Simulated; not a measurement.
# ZrB: equation of state with PBE

ZrB:

```
Zr B
1.0
     0.00000    2.32500    2.32500
     2.32500    0.00000    2.32500
     2.32500    2.32500    0.00000
Zr B
1 1
Direct
  0.00000 0.00000 0.00000
  0.50000 0.50000 0.50000
```

```yaml
Program: an electronic-structure code
Task: equation of state
Functional: PBE
Potentials_or_basis: all-electron LAPW, scalar-relativistic
Basis_error_allowed: 0.0005 eV/atom
k_mesh: 10 × 10 × 10
Occupations: fermi-dirac, width 0.05 eV
Spin: no spin polarisation
```

| Property | Result |
| --- | --- |
| Equilibrium volume | outside the volumes run |

Energy against volume, from the lowest point:
```csv
volume (Å³/atom),energy (meV/atom)
11.814,333.09
12.065,253.91
12.317,185.26
12.568,126.32
12.819,76.28
13.071,34.39
13.322,0.00
```

All runs of the series together: 51 s on 1 thread of AMD EPYC 7R13 Processor (Zen 3), with other jobs on the host.
